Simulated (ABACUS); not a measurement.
# InTe (Fm-3m) in ABACUS: reference runs

Aim: a first look at InTe with PBE, on the cell as given and on a disturbed one.

All numbers are computed with ABACUS 3.10.1; they aren't measurements. Logs are shortened: lines on timing, memory, paths and dates and some standing lists are left out, and cuts for length are marked.

### Step 1. The crystal as given

Symmetry: Fm-3m, No. 225, cubic system. The conventional cell has a = 6.160 Å, b = 6.160 Å, c = 6.160 Å, α = 90.00°, β = 90.00°, γ = 90.00°. Te (site symmetry m-3m) is surrounded by 6 In at 3.08 Å. In (site symmetry m-3m) has 6 Te at 3.08 Å as nearest neighbours.

### Step 2. Single point, PBE

File INPUT:

```
INPUT_PARAMETERS
suffix              InTe
calculation         scf
basis_type          pw
pseudo_dir          ./
symmetry            1
dft_functional      pbe
ecutwfc             83
pseudo_rcut         10
nspin               1
nbands              19
ks_solver           dav
smearing_method     fd
smearing_sigma      0.00367493
scf_thr             1e-08
scf_nmax            100
mixing_type         broyden
mixing_beta         0.7
cal_force           1
cal_stress          1
kpar                4
```

File STRU:

```
ATOMIC_SPECIES
Te 127.6000 Te.upf
In 114.8180 In.upf

LATTICE_CONSTANT
1.8897261246

LATTICE_VECTORS
0.0000000000 3.0800000000 3.0800000000
3.0800000000 0.0000000000 3.0800000000
3.0800000000 3.0800000000 0.0000000000

ATOMIC_POSITIONS
Direct

Te
0.0
1
0.5000000000 0.5000000000 0.5000000000 1 1 1

In
0.0
1
0.0000000000 0.0000000000 0.0000000000 1 1 1
```

File KPT:

```
K_POINTS
0
Gamma
8 8 8 0 0 0
```

Potentials or basis: PseudoDojo NC SR 0.4.1 PBE standard, plane waves.

Started as:

```sh
> OMP_NUM_THREADS=1 mpirun -np 4 abacus > log
```

running log:

```text
ABACUS v3.10.1

               Atomic-orbital Based Ab-initio Computation at UStc

 ------------------------------------------------------------------------------------

 READING GENERAL INFORMATION
                           global_out_dir = OUT.InTe/
                           global_in_card = INPUT
                               pseudo_dir = ./
                              orbital_dir =
                                    DSIZE = 4
                                    GSIZE = 1

 READING UNITCELL INFORMATION
                                    ntype = 2
                  lattice constant (Bohr) = 1.88973
              lattice constant (Angstrom) = 1

 READING ATOM TYPE 1
                               atom label = Te
                      L=0, number of zeta = 1
                      L=1, number of zeta = 1
                      L=2, number of zeta = 1
             number of atom for this type = 1

 READING ATOM TYPE 2
                               atom label = In
                      L=0, number of zeta = 1
                      L=1, number of zeta = 1
                      L=2, number of zeta = 1
             number of atom for this type = 1

                        TOTAL ATOM NUMBER = 2
DIRECT COORDINATES
    atom                   x                   y                   z     mag                  vx                  vy                  vz
taud_Te1            0.5000000000        0.5000000000        0.5000000000  0.0000        0.0000000000        0.0000000000        0.0000000000
taud_In1            0.0000000000        0.0000000000        0.0000000000  0.0000        0.0000000000        0.0000000000        0.0000000000

                          Volume (Bohr^3) = 394.347
                             Volume (A^3) = 58.4362

 Lattice vectors: (Cartesian coordinate: in unit of a_0)
                   +0               +3.08               +3.08
                +3.08                  +0               +3.08
                +3.08               +3.08                  +0
 Reciprocal vectors: (Cartesian coordinate: in unit of 2 pi/a_0)
            -0.162338           +0.162338           +0.162338
            +0.162338           -0.162338           +0.162338
            +0.162338           +0.162338           -0.162338
 The esolver type has been set to : ksdft_pw

                PAO radial cut off (Bohr) = 10

 Read in pseudopotential file is Te.upf
                     pseudopotential type = NC
          exchange-correlation functional = PBE
                 nonlocal core correction = 1
                        valence electrons = 16
                                     lmax = 2
                           number of zeta = 3
                     number of projectors = 6
                           L of projector = 0
[... 5 lines left out ...]
                PAO radial cut off (Bohr) = 10

 Read in pseudopotential file is In.upf
                     pseudopotential type = NC
          exchange-correlation functional = PBE
                 nonlocal core correction = 1
                        valence electrons = 13
                                     lmax = 2
                           number of zeta = 3
                     number of projectors = 6
                           L of projector = 0
                           L of projector = 0
                           L of projector = 1
                           L of projector = 1
                           L of projector = 2
                           L of projector = 2
     initial pseudo atomic orbital number = 18

 SETUP THE ELECTRONS NUMBER
            electron number of element Te = 16
      total electron number of element Te = 16
            electron number of element In = 13
      total electron number of element In = 13
            AUTOSET number of electrons:  = 29
                           occupied bands = 15
                                   NBANDS = 19
                                   NLOCAL = 18

%%%%%%%%%%%%%%%%%%%%%%%%%%%%%%%%%%%%%%%%%%%%%%%%%%%%%%%%%%%%%%%%%%%%%%%%%%%%%%%%%%%%%%%%%%%%%%%%%%%%%%%%%%
 Warning: the number of valence electrons in pseudopotential > 6 for Te: [Kr] 4d10 5s2 5p4
 Warning: the number of valence electrons in pseudopotential > 3 for In: [Kr] 4d10 5s2 5p1
 Pseudopotentials with additional electrons can yield (more) accurate outcomes, but may be less efficient.
 If you're confident that your chosen pseudopotential is appropriate, you can safely ignore this warning.
%%%%%%%%%%%%%%%%%%%%%%%%%%%%%%%%%%%%%%%%%%%%%%%%%%%%%%%%%%%%%%%%%%%%%%%%%%%%%%%%%%%%%%%%%%%%%%%%%%%%%%%%%%

 SETUP THE PLANE WAVE BASIS
 energy cutoff for charge/potential (unit:Ry) = 332
            fft grid for charge/potential = [ 48, 48, 48 ]
                        fft grid division = [ 1, 1, 1 ]
        big fft grid for charge/potential = [ 48, 48, 48 ]
                                     nbxx = 110592
                                     nrxx = 110592

 SETUP PLANE WAVES FOR CHARGE/POTENTIAL
                    number of plane waves = 40341
[... 39 lines left out ...]
                       LATTICE CONSTANT A = 6.16
Original cell was already a primitive cell.
                        ROTATION MATRICES = 48
              PURE POINT GROUP OPERATIONS = 48
                   SPACE GROUP OPERATIONS = 48
                              POINT GROUP = O_h
               POINT GROUP IN SPACE GROUP = O_h

 SETUP K-POINTS
                                    nspin = 1
                   Input type of k points = Monkhorst-Pack(Gamma)
                                   nkstot = 512
                       right hand lattice = 1
(for reciprocal lattice: )
                             BRAVAIS TYPE = 2
                     BRAVAIS LATTICE NAME = 02. Cubic I (body-centered)
                                    ibrav = 2
                       right hand lattice = 1
(for k-lattice: )
                             BRAVAIS TYPE = 2
                     BRAVAIS LATTICE NAME = 02. Cubic I (body-centered)
                                    ibrav = 2
                       right hand lattice = 1
                        ROTATION MATRICES = 48
                               nkstot_ibz = 29
K-POINTS REDUCTION ACCORDING TO SYMMETRY
     IBZ    DIRECT_X    DIRECT_Y    DIRECT_Z  WEIGHT  ibz2bz
       1  0.00000000  0.00000000  0.00000000  0.0020       0
       2  0.12500000  0.12500000  0.12500000  0.0156       1
       3  0.25000000  0.25000000  0.25000000  0.0156       2
       4  0.37500000  0.37500000  0.37500000  0.0156       3
       5  0.50000000  0.50000000  0.50000000  0.0078       4
       6  0.12500000  0.12500000  0.00000000  0.0117       9
[... 21 lines left out ...]
      28 -0.12500000  0.50000000  0.37500000  0.0234     101
      29  0.50000000  0.25000000 -0.25000000  0.0117     166

                               nkstot now = 29
[... K-POINTS DIRECT COORDINATES: 29 rows ...]

           k-point number in this process = 8
       minimum distributed K point number = 7
[... stars of the k points ...]

[... K-POINTS CARTESIAN COORDINATES: 8 rows ...]

[... K-POINTS DIRECT COORDINATES: 8 rows ...]

 SETUP PLANE WAVES FOR WAVE FUNCTIONS
     energy cutoff for wavefunc (unit:Ry) = 83
              fft grid for wave functions = [ 48, 48, 48 ]
                    number of plane waves = 5817
                         number of sticks = 433

 PARALLEL PW FOR WAVE FUNCTIONS
     PROC   COLUMNS(POT)             PW
        1            433           5817
 --------------- sum -------------------
        1            433           5817

 SETUP NONLOCAL PSEUDOPOTENTIALS IN PLANE WAVE BASIS
 Te non-local projectors:
 projector 1 L=0
 projector 2 L=0
 projector 3 L=1
 projector 4 L=1
 projector 5 L=2
 projector 6 L=2
 In non-local projectors:
 projector 1 L=0
 projector 2 L=0
 projector 3 L=1
 projector 4 L=1
 projector 5 L=2
 projector 6 L=2
      TOTAL NUMBER OF NONLOCAL PROJECTORS = 36

 Init Non-Local PseudoPotential table :
 Init Non-Local-Pseudopotential done.

                                     npwx = 5084

 Make real space PAO into reciprocal space.
       max mesh points in Pseudopotential = 1001
     dq(describe PAO in reciprocal space) = 0.01
                                    max q = 1098

 number of pseudo atomic orbitals for Te is 3
WARNING: norm of atomic wavefunction # 3 of atomic type Te is 0.999974, renormalized

 number of pseudo atomic orbitals for In is 3
WARNING: norm of atomic wavefunction # 2 of atomic type In is 0.999992, renormalized
WARNING: norm of atomic wavefunction # 3 of atomic type In is 0.998067, renormalized

 -------------------------------------------
[... 5 lines left out ...]

 Notice: Threshold on eigenvalues was too large.
 hsover_error=0.29 > DRHO=0.0193119
 Origin diag ethr = 0.01
 New diag ethr = 6.65928e-05

 Density error is 0.0187135855268
                          Error Threshold = 6.65928293769e-05
----------------------------------------------------------
     Energy           Rydberg                 eV
----------------------------------------------------------
 E_KohnSham     -342.6580077403      -4662.1013705958
 E_Harris       -342.8498056168      -4664.7109145809
 E_Fermi        0.7569540972         10.2988888468
----------------------------------------------------------
[... 51 lines left out ...]
 Density error is 5.82491350686e-09
                          Error Threshold = 3.07871856627e-10
----------------------------------------------------------
     Energy           Rydberg                 eV
----------------------------------------------------------
 E_KohnSham     -342.6625118108      -4662.1626516185
 E_KS(sigma->0) -342.6621100616      -4662.1571855408
 E_Harris       -342.6629546171      -4662.1686763077
 E_band         -19.7709356900       -268.9973801759
 E_one_elec     -127.4258944129      -1733.7182367616
 E_Hartree      80.4859613229        1095.0676829987
 E_xc           -89.3860227176       -1216.1592305172
 E_Ewald        -206.3357525048      -2807.3419351830
 E_entropy(-TS) -0.0008034983        -0.0109321555
 E_descf        0.0000000000         0.0000000000
 E_exx          0.0000000000         0.0000000000
 E_Fermi        0.7569506095         10.2988413942
----------------------------------------------------------

 charge density convergence is achieved
 final etot is -4662.1626516 eV
 EFERMI = 10.298841394 eV

 STATE ENERGY(eV) AND OCCUPATIONS    NSPIN == 1
 1/8 kpoint (Cartesian) = 0.0000 0.0000 0.0000 (5029 pws)
       1       -26.8731     0.00390625
       2       -26.8731     0.00390625
       3       -26.8714     0.00390625
       4       -26.8714     0.00390625
       5       -26.8714     0.00390625
       6       -4.54413     0.00390625
[... 104 lines left out ...]
       6       -4.56004      0.0234375
[... 11 lines left out ...]
      18        15.3009    8.36020e-46
      19        15.3009    8.36020e-46

[... levels at 2 further k points ...]

------------------------------------------------------------------------------------------
 TOTAL-FORCE (eV/Angstrom)
------------------------------------------------------------------------------------------
                       Te1         0.0000000000         0.0000000000         0.0000000000
                       In1         0.0000000000         0.0000000000         0.0000000000
------------------------------------------------------------------------------------------

----------------------------------------------------------------
 TOTAL-STRESS (KBAR)
----------------------------------------------------------------
        30.1842771215         0.0000000000         0.0000000000
         0.0000000000        30.1842771215        -0.0000000000
         0.0000000000        -0.0000000000        30.1842771215
----------------------------------------------------------------
 TOTAL-PRESSURE: 30.184277 KBAR

 --------------------------------------------
 !FINAL_ETOT_IS -4662.1626516185206128 eV
 --------------------------------------------
```

Run time: 8.6 s. Hardware: 4 MPI ranks of Intel Xeon 6975P-C (Granite Rapids), shared host; peak memory 0.44 GiB.

What came out:

| Property | Result |
| --- | --- |
| Free energy | -4662.1627 eV |
| Pressure | 3.0 GPa |
| Band gap on the k mesh | none (metal or under the smearing width) |

The run has no spin-orbit coupling, so splittings on Te are missing.

### Step 3. Single point, PBE (atoms moved at random, drawn with an rms of 0.05 Å)

INPUT is that of step 2.

STRU: that of step 2 with these lines changed.

```diff
@@ -18,3 +18,3 @@
 1
-0.5000000000 0.5000000000 0.5000000000 1 1 1
+0.5023910000 0.5056380000 0.4926300000 1 1 1
 
@@ -23,2 +23,2 @@
 1
-0.0000000000 0.0000000000 0.0000000000 1 1 1
+0.0002940000 -0.0120640000 0.0050460000 1 1 1
```

KPT is that of step 2.

Potentials or basis: PseudoDojo NC SR 0.4.1 PBE standard, plane waves.

Started as:

```sh
> OMP_NUM_THREADS=1 mpirun -np 4 abacus > log
```

running log:

```text
ABACUS v3.10.1

               Atomic-orbital Based Ab-initio Computation at UStc

 ------------------------------------------------------------------------------------

 READING GENERAL INFORMATION
                           global_out_dir = OUT.InTe/
                           global_in_card = INPUT
                               pseudo_dir = ./
                              orbital_dir =
                                    DSIZE = 4
                                    GSIZE = 1

 READING UNITCELL INFORMATION
                                    ntype = 2
                  lattice constant (Bohr) = 1.88973
              lattice constant (Angstrom) = 1

 READING ATOM TYPE 1
                               atom label = Te
                      L=0, number of zeta = 1
                      L=1, number of zeta = 1
                      L=2, number of zeta = 1
             number of atom for this type = 1

 READING ATOM TYPE 2
                               atom label = In
                      L=0, number of zeta = 1
                      L=1, number of zeta = 1
                      L=2, number of zeta = 1
             number of atom for this type = 1

                        TOTAL ATOM NUMBER = 2
DIRECT COORDINATES
[... 310 lines left out ...]
 E_KohnSham     -342.6621456085      -4662.1576691808
 E_KS(sigma->0) -342.6617401440      -4662.1521525542
 E_Harris       -342.6626562962      -4662.1646174440
 E_band         -19.7736065695       -269.0337193552
 E_one_elec     -127.5007525013      -1734.7367333051
 E_Hartree      80.5225393240        1095.5653522350
 E_xc           -89.3867697729       -1216.1693947257
 E_Ewald        -206.2963517294      -2806.8058601319
 E_entropy(-TS) -0.0008109289        -0.0110332531
 E_descf        0.0000000000         0.0000000000
 E_exx          0.0000000000         0.0000000000
 E_Fermi        0.7571982698         10.3022109846
----------------------------------------------------------

 charge density convergence is achieved
 final etot is -4662.1576692 eV
 EFERMI = 10.302210985 eV

 STATE ENERGY(eV) AND OCCUPATIONS    NSPIN == 1
 1/65 kpoint (Cartesian) = 0.0000 0.0000 0.0000 (5029 pws)
       1       -26.8747     0.00390625
       2       -26.8743     0.00390625
       3       -26.8729     0.00390625
       4       -26.8728     0.00390625
       5       -26.8725     0.00390625
       6       -4.54587     0.00390625
[... 104 lines left out ...]
       6       -4.55017     0.00781250
[... 11 lines left out ...]
      18        14.6432    1.53823e-40
      19        15.9296    1.03242e-51

[... levels at 59 further k points ...]

------------------------------------------------------------------------------------------
 TOTAL-FORCE (eV/Angstrom)
------------------------------------------------------------------------------------------
                       Te1        -0.0317844751         0.0624695940        -0.1218991921
                       In1         0.0317844751        -0.0624695940         0.1218991921
------------------------------------------------------------------------------------------

----------------------------------------------------------------
 TOTAL-STRESS (KBAR)
----------------------------------------------------------------
        29.9521816410        -0.0131485095         0.0249328339
        -0.0131485095        30.4717419229        -0.0480373894
         0.0249328339        -0.0480373894        32.3768152796
----------------------------------------------------------------
 TOTAL-PRESSURE: 30.933580 KBAR

 --------------------------------------------
 !FINAL_ETOT_IS -4662.1576691807540556 eV
 --------------------------------------------
```

stdout:

```text
ABACUS v3.10.1

               Atomic-orbital Based Ab-initio Computation at UStc

%%%%%%%%%%%%%%%%%%%%%%%%%%%%%%%%%%%%%%%%%%%%%%%%%%%%%%%%%%%%%%%%%%%%%%%%%%%%%%%%%%%%%%%%%%%%%%%%%%%%%%%%%
 Warning: the number of valence electrons in pseudopotential > 6 for Te: [Kr] 4d10 5s2 5p4
[... 33 lines left out ...]
 TOTAL-STRESS (KBAR)
----------------------------------------------------------------
        29.9521816410        -0.0131485095         0.0249328339
        -0.0131485095        30.4717419229        -0.0480373894
         0.0249328339        -0.0480373894        32.3768152796
----------------------------------------------------------------
 TOTAL-PRESSURE: 30.933580 KBAR
```

It took 58 s on 4 MPI ranks of Intel Xeon 6975P-C (Granite Rapids), shared host; peak memory 0.84 GiB.

Results:

```yaml
Free_energy: -4662.1577 eV
Pressure: 3.1 GPa
Largest_force: 0.141 eV/Å
Band_gap_on_the_k_mesh: none (metal or under the smearing width)
```

Forces in eV/Å, atoms in the order of the input:
```
Te  -0.032  0.062 -0.122
In   0.032 -0.062  0.122
```
